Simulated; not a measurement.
This script makes an equation of state with a fit of CsH, space group Fm-3m with the program through its Python package.

`csh.py`:
```python
'''Equation of state of CsH.'''

import warnings

import dft as az
from ase.eos import EquationOfState
from ase.units import GPa
import numpy as np

VECTORS = np.array([
    [0.0, 3.188, 3.188],
    [3.188, 0.0, 3.188],
    [3.188, 3.188, 0.0],
])
SITES = [
    ('Cs', (0.0, 0.0, 0.0)),
    ('H', (0.5, 0.5, 0.5)),
]


def on_lattice(cell):
    crystal = az.Crystal(lattice=az.Lattice.of(cell))
    for symbol, position in SITES:
        crystal = crystal.atom(symbol, position)
    return crystal


def main() -> None:
    warnings.simplefilter('ignore', az.DeckWarning)

    # scale the volume, keep shape and fractions
    volumes, energies = [], []
    for scale in np.linspace(0.92, 1.08, 7):
        cell = VECTORS * scale ** (1 / 3)
        base = (
            on_lattice(cell).calculation()
            .functional('pbe')
            .basis(470)
            .occupations(az.OccupationsMethod.FIXED)
            .kpoints(5, 5, 5)
        )
        r = base.run(threads=1).report
        volumes.append(abs(np.linalg.det(cell)) / len(SITES))
        energies.append(r['free_energy_ev'] / len(SITES))
        print(f'V = {volumes[-1]:8.4f} A^3/atom  F = {energies[-1]:.5f} eV/atom')

    eos = EquationOfState(volumes, energies, eos='murnaghan')
    v0, e0, bulk = eos.fit()
    print(f'V0 = {v0:.4f} A^3/atom, E0 = {e0:.5f} eV/atom, B = {bulk / GPa:.1f} GPa')
    eos.plot('eos.png')


if __name__ == '__main__':
    main()
```

Its results, one of them left out:

| V (Å³/atom) | F less the lowest row shown (meV/atom) |
| --- | --- |
| 29.809 | 12.28 |
| 30.673 | 6.65 |
| 31.537 | 2.86 |
| 32.401 | 0.72 |
| 33.265 | 0.00 |
| 34.129 | 0.56 |
| 34.993 | ? |

What is the missing energy at 34.993 Å³ an atom?

A third-order Birch-Murnaghan fit, E = E0 + (9 V0 B0 / 16) [(t - 1)³ B' + (t - 1)² (6 - 4t)] with t = (V0/V)^(2/3), through the 6 rows shown gives V0 = 33.299 Å³, B0 = 9.0 GPa, B' = 3.81 and E0 = 0.00 meV. At V = 34.993 Å³, t = 0.96747, and the fit extrapolates to 2.24 meV. The run gave 2.25 meV, a miss of 0.01 meV.

The starting cell is as deposited in a crystallographic database; the results hold for this polymorph, which needn't be the stable one. Cost: about 4 core-seconds.
